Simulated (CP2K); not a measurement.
# AlP (F-43m) in CP2K: further runs

The runs below take AlP through single point, relaxation of cell and atoms, with PBE, PBEsol+D3(BJ), PBEsol, LDA.

Program: CP2K 2026.2. These are calculated values, not measurements. Logs are shortened: lines on timing, memory, paths and dates and some standing lists are left out, and cuts for length are marked.

**Experimental background.**

A printed reference work, data compilation reports, for a bulk crystal of AlP at 4.2 K: band gap 2.505 eV (indirect).

The runs below are set against these values where they give the same quantity.

### 1 The crystal as given

Symmetry: F-43m, No. 216, cubic system. The conventional cell has a = 5.451 Å, b = 5.451 Å, c = 5.451 Å, α = 90.00°, β = 90.00°, γ = 90.00°. P (site symmetry -43m) is surrounded by 4 Al at 2.36 Å. Al (site symmetry -43m) has 4 P at 2.36 Å as nearest neighbours.

### 2 Single point, PBE

alp_scf.inp reads:

```
&GLOBAL
  PROJECT alp_scf
  RUN_TYPE ENERGY_FORCE
  PRINT_LEVEL LOW
&END GLOBAL
&FORCE_EVAL
  METHOD QS
  STRESS_TENSOR ANALYTICAL
  &DFT
    BASIS_SET_FILE_NAME BASIS_MOLOPT_UZH
    POTENTIAL_FILE_NAME POTENTIAL_UZH
    &MGRID
      CUTOFF 450
      REL_CUTOFF 60
      NGRIDS 5
    &END MGRID
    &QS
      METHOD GPW
      EPS_DEFAULT 1.0E-10
    &END QS
    &KPOINTS
      SCHEME MONKHORST-PACK 8 8 8
      GAMMA_CENTERED T
      SYMMETRY T
      SYMMETRY_BACKEND SPGLIB
    &END KPOINTS
    &SCF
      SCF_GUESS ATOMIC
      EPS_SCF 1.0E-6
      MAX_SCF 100
      ADDED_MOS 10
      CHOLESKY OFF
      EPS_EIGVAL 1.0E-7
      &DIAGONALIZATION ON
        ALGORITHM STANDARD
      &END DIAGONALIZATION
      &MIXING ON
        METHOD BROYDEN_MIXING
        ALPHA 0.4
        BETA 1.5
        NBUFFER 8
      &END MIXING
      &SMEAR ON
        METHOD GAUSSIAN
        SIGMA [eV] 0.02
      &END SMEAR
    &END SCF
    &XC
      &XC_FUNCTIONAL
        &GGA_X_PBE
        &END GGA_X_PBE
        &GGA_C_PBE
        &END GGA_C_PBE
      &END XC_FUNCTIONAL
    &END XC
    &PRINT
      &KPOINTS ON
      &END KPOINTS
      &MULLIKEN ON
      &END MULLIKEN
      &MO ON
        ENERGIES T
        OCCUPATION_NUMBERS T
        &EACH
          QS_SCF 0
        &END EACH
        ADD_LAST NUMERIC
      &END MO
    &END PRINT
  &END DFT
  &SUBSYS
    &CELL
      A 3.8544390642 0.0000000000 0.0000000000
      B 1.9272195321 3.3380421470 0.0000000000
      C 1.9272195321 1.1126807157 3.1471363174
      PERIODIC XYZ
    &END CELL
    &COORD
      P   5.7816585963 3.3380421470 2.3603522380
      Al  0.0000000000 0.0000000000 0.0000000000
    &END COORD
    &KIND P
      BASIS_SET TZVP-MOLOPT-PBE-GTH-q5
      POTENTIAL GTH-PBE-q5
    &END KIND
    &KIND Al
      BASIS_SET TZVP-MOLOPT-PBE-GTH-q3
      POTENTIAL GTH-PBE-q3
    &END KIND
    &PRINT
      &ATOMIC_COORDINATES ON
      &END ATOMIC_COORDINATES
      &CELL ON
      &END CELL
      &SYMMETRY ON
      &END SYMMETRY
    &END PRINT
  &END SUBSYS
  &PRINT
    &FORCES ON
    &END FORCES
    &STRESS_TENSOR ON
    &END STRESS_TENSOR
  &END PRINT
&END FORCE_EVAL
```

Potentials or basis: POTENTIAL_UZH P GTH-PBE-q5, Al GTH-PBE-q3; TZVP-MOLOPT-PBE-GTH basis.

Started as:

```
> OMP_NUM_THREADS=1 cp2k.psmp -i alp_scf.inp -o alp_scf.out
```

alp_scf.out:

```text

 CP2K| version string:                                       CP2K version 2026.2
 CP2K| Input file name                                               alp_scf.inp

 GLOBAL| Force Environment number                                              1
 GLOBAL| Basis set file name                                    BASIS_MOLOPT_UZH
 GLOBAL| Potential file name                                       POTENTIAL_UZH
 GLOBAL| MM Potential file name                                     MM_POTENTIAL
 GLOBAL| Coordinate file name                                      __STD_INPUT__
 GLOBAL| Method name                                                        CP2K
 GLOBAL| Project name                                                    alp_scf
 GLOBAL| Run type                                                   ENERGY_FORCE
 GLOBAL| FFT library                                                       FFTW3
[... 8 lines left out ...]
 GLOBAL| CPU model name                                                  UNKNOWN

 CELL| Volume [angstrom^3]:                                            40.491937
 CELL| Vector a [angstrom]:       3.854     0.000     0.000   |a| =     3.854439
 CELL| Vector b [angstrom]:       1.927     3.338     0.000   |b| =     3.854439
 CELL| Vector c [angstrom]:       1.927     1.113     3.147   |c| =     3.854439
 CELL| Angle (b,c), alpha [degree]:                                    60.000000
 CELL| Angle (a,c), beta  [degree]:                                    60.000000
 CELL| Angle (a,b), gamma [degree]:                                    60.000000
 CELL| Numerically orthorhombic:                                              NO
 CELL| Periodicity                                                           XYZ

 CELL_REF| Volume [angstrom^3]:                                        40.491937
 CELL_REF| Vector a [angstrom     3.854     0.000     0.000   |a| =     3.854439
 CELL_REF| Vector b [angstrom     1.927     3.338     0.000   |b| =     3.854439
 CELL_REF| Vector c [angstrom     1.927     1.113     3.147   |c| =     3.854439
 CELL_REF| Angle (b,c), alpha [degree]:                                60.000000
 CELL_REF| Angle (a,c), beta  [degree]:                                60.000000
 CELL_REF| Angle (a,b), gamma [degree]:                                60.000000
 CELL_REF| Numerically orthorhombic:                                          NO
 CELL_REF| Periodicity                                                       XYZ
[... 10 lines left out ...]

  Total number of            - Atomic kinds:                                   2
                             - Atoms:                                          2
                             - Shell sets:                                     2
                             - Shells:                                        14
                             - Primitive Cartesian functions:                  8
                             - Cartesian basis functions:                     36
                             - Spherical basis functions:                     34

  Maximum angular momentum of- Orbital basis functions:                        2
                             - Local part of the GTH pseudopotential:          0
[... 115 lines left out ...]

  Overlap energy of the core charge distribution:               0.00000000001045
  Self energy of the core charge distribution:                -22.03780309675867
  Core Hamiltonian energy:                                      4.75735593292956
  Hartree energy:                                              11.07928210434414
  Exchange-correlation energy:                                 -2.50644117720005
  Smearing free energy correction:                              0.00000000000000
  Fermi energy:                                                 0.18950864793800

  Total energy:                                                -8.70760623667457
  Total energy (extrapolated to sigma->0):                     -8.70760623667457

 MO| EIGENVALUES AND OCCUPATION NUMBERS FOR K POINT 1
 MO|
 MO|  Index      Eigenvalue [a.u.]        Eigenvalue [eV]             Occupation
 MO|      1              -0.223966              -6.094427               2.000000
 MO|      2              -0.026128              -0.710992               2.000000
 MO|      3               0.126984               3.455407               2.000000
 MO|      4               0.126984               3.455411               2.000000
 MO|      5               0.263066               7.158400               0.000000
 MO|      6               0.344769               9.381638               0.000000
 MO|      7               0.344770               9.381666               0.000000
 MO|      8               0.479468              13.046979               0.000000
 MO|      9               0.577960              15.727084               0.000000
 MO|     10               0.577960              15.727088               0.000000
 MO|     11               0.663558              18.056329               0.000000
 MO|     12               0.773094              21.036965               0.000000
 MO|     13               0.773095              21.036973               0.000000
[... 263 lines left out ...]
 MO|      4               0.104178               2.834834               2.000000
 MO|      5               0.302329               8.226789               0.000000
 MO|      6               0.338927               9.222668               0.000000
 MO|      7               0.391480              10.652704               0.000000
 MO|      8               0.426769              11.612973               0.000000
 MO|      9               0.548311              14.920307               0.000000
 MO|     10               0.611859              16.649518               0.000000
 MO|     11               0.703776              19.150714               0.000000
 MO|     12               0.751644              20.453260               0.000000
 MO|     13               0.827824              22.526225               0.000000
 MO|     14               0.864973              23.537109               0.000000
 MO| Sum:                                                               8.000000
 MO| E(Fermi):            0.189509 a.u.          5.156793 eV
 MO| Band gap:            0.198151 a.u.          5.391955 eV

 [... the levels of further k-points ...]

 !-----------------------------------------------------------------------------!
                     Mulliken Population Analysis

 #  Atom  Element  Kind  Atomic population                           Net charge
       1     P        1          5.571441                             -0.571441
       2     Al       2          2.428559                              0.571441
 # Total charge                              8.000000                 -0.000000

 !-----------------------------------------------------------------------------!

 ENERGY| Total FORCE_EVAL ( QS ) energy [hartree]             -8.707606569756059

 FORCES| Atomic forces [hartree/bohr]
 FORCES|   Atom     x               y               z               |f|
 FORCES|      1 -1.39652064E-09  4.25954652E-08  9.19670861E-08   1.01362068E-07
 FORCES|      2  7.42693980E-10 -4.29729366E-08 -9.22340168E-08   1.01756271E-07
 FORCES| Sum    -6.53826664E-10 -3.77471471E-10 -2.66930715E-10
 FORCES| Total atomic force                                       8.00765899E-10

 STRESS| Analytical stress tensor [bar]
 STRESS|                        x                   y                   z
 STRESS|      x        2.77645195966E+04   1.55966616317E-02   9.84562172043E-03
 STRESS|      y        1.55966616317E-02   2.77645594696E+04  -1.97864411939E-01
 STRESS|      z        9.84562172043E-03  -1.97864411939E-01   2.77652136600E+04
 STRESS| 1/3 Trace                                             2.77647642421E+04
 STRESS| Determinant                                           2.14033606875E+13

 STRESS| Eigenvectors and eigenvalues of the analytical stress tensor [bar]
 STRESS|                        1                   2                   3
 STRESS| Eigenvalues   2.77644926707E+04   2.77645311686E+04   2.77652688869E+04
 STRESS|      x           0.549130764675      0.835706555038      0.007068037510
 STRESS|      y          -0.803994017408      0.530563820228     -0.268506336308
 STRESS|      z          -0.228142550305      0.141762429904      0.963251986869
```

Wall time 26 s (1 thread of Arm Neoverse V2, shared host); peak memory 0.27 GiB.

What came out:

| Item | Value |
| --- | --- |
| Free energy | -236.9460 eV |
| Pressure | 2.8 GPa |
| Band gap on the k mesh | 1.64 eV, indirect (least direct gap 3.35 eV) |
| Mulliken charges | P -0.57; Al +0.57 e |

Levels at points of the mesh, in eV from the valence-band top:
| k point | band 2 | band 3 | band 4 | band 5 | band 6 | band 7 |
| --- | --- | --- | --- | --- | --- | --- |
| (0.00, 0.00, 0.00) | 0.00 | 0.00 | 0.00 | 3.35 | 4.62 | 4.62 |
| (0.00, 0.00, 0.50) | -5.56 | -0.77 | -0.77 | 2.89 | 5.13 | 5.13 |
| (0.00, 0.50, 0.50) | -5.34 | -2.11 | -2.11 | 1.64 | 2.63 | 11.21 |

Caveat: Mulliken charges move with the basis; the basis of atomic orbitals isn't converged, which shifts pressures, moduli and gaps.

(Continued in part 2 of 4.)
